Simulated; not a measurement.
Task: a displacement scan with seeded SCF runs of CsH, space group Pm-3m, with the DFT code, driven from Python. Give the script and its output. Settings (first run): PBEsol, PAW, cutoff 517 eV, 4×4×4 k-points, fixed occupations.

```cif
data_structure
_symmetry_space_group_name_H-M 'P 1'
_symmetry_Int_Tables_number 1
_cell_length_a 3.8184
_cell_length_b 3.8184
_cell_length_c 3.8184
_cell_angle_alpha 90.000
_cell_angle_beta 90.000
_cell_angle_gamma 90.000
_cell_volume 55.67
loop_
_atom_site_label
_atom_site_type_symbol
_atom_site_fract_x
_atom_site_fract_y
_atom_site_fract_z
_atom_site_occupancy
Cs1 Cs 0.00000 0.00000 0.00000 1
H1 H 0.50000 0.50000 0.50000 1
```

Script `walk.py`:
```python
"""A displacement scan in CsH with warm starts."""

import warnings

import dft as az
import numpy as np
import pandas as pd

warnings.simplefilter("ignore", az.DeckWarning)

csh = (
    az.Lattice.of((3.81841, 0.0, 0.0), (0.0, 3.81841, 0.0), (0.0, 0.0, 3.81841))
    .atom("Cs", (0.0, 0.0, 0.0))
    .atom("H", (0.5, 0.5, 0.5))
)

start = np.array(csh.resolved().sites[0].position)
previous, rows = None, []
for step in range(6):
    target = start + step * 0.01 * np.eye(3)[1]
    setup = (
        csh.move(0, to=target).calculation()
        .kpoints(4, center="gamma")
        .basis(38 * az.Ry)
        .functional(az.Functional.PBESOL)
        .occupations("fixed")
        .forces()
    )
    session = setup.session()
    if previous is not None:
        session.seed_next_step(previous)
    previous = session.plan(retain="wavefunctions").execute()
    r = previous.report
    shift = float(np.linalg.norm((target - start) @ np.array(r["lattice"]["cell_ang"])))
    rows.append((step, shift, r["lagrangian_ev"], float(np.linalg.norm(r["forces_ev_ang"][0])), r["n_iterations"], r["n_symmetry_ops"]))
rows = [(row[0], row[1], 1000 * (row[2] - rows[0][2]), *row[3:]) for row in rows]
print(pd.DataFrame(rows, columns=["step", "moved A", "dE meV", "force on it eV/A", "iterations", "symmetry operations"]).round(4).to_string(index=False))
```

```console
$ python walk.py
 step  moved A  dE meV  force on it eV/A  iterations  symmetry operations
    0   0.0000  0.0000            0.0000           6                   48
    1   0.0382  0.2193            0.0115           4                    8
    2   0.0764  0.8794            0.0231           4                    8
    3   0.1146  1.9875            0.0350           4                    8
    4   0.1527  3.5548            0.0472           4                    8
    5   0.1909  5.5964            0.0598           4                    8
```

Notes:
- This cell is a computed structure, which may not be the phase found in nature.
- The first step keeps the crystal's symmetry; the moved atom lowers it.
- Wall time of the script: 8.4 s on 1 thread of Arm Neoverse V2 (shared host), peak memory 0.41 GiB.

(Lines on the test bed's own set-up are left out of the output.)
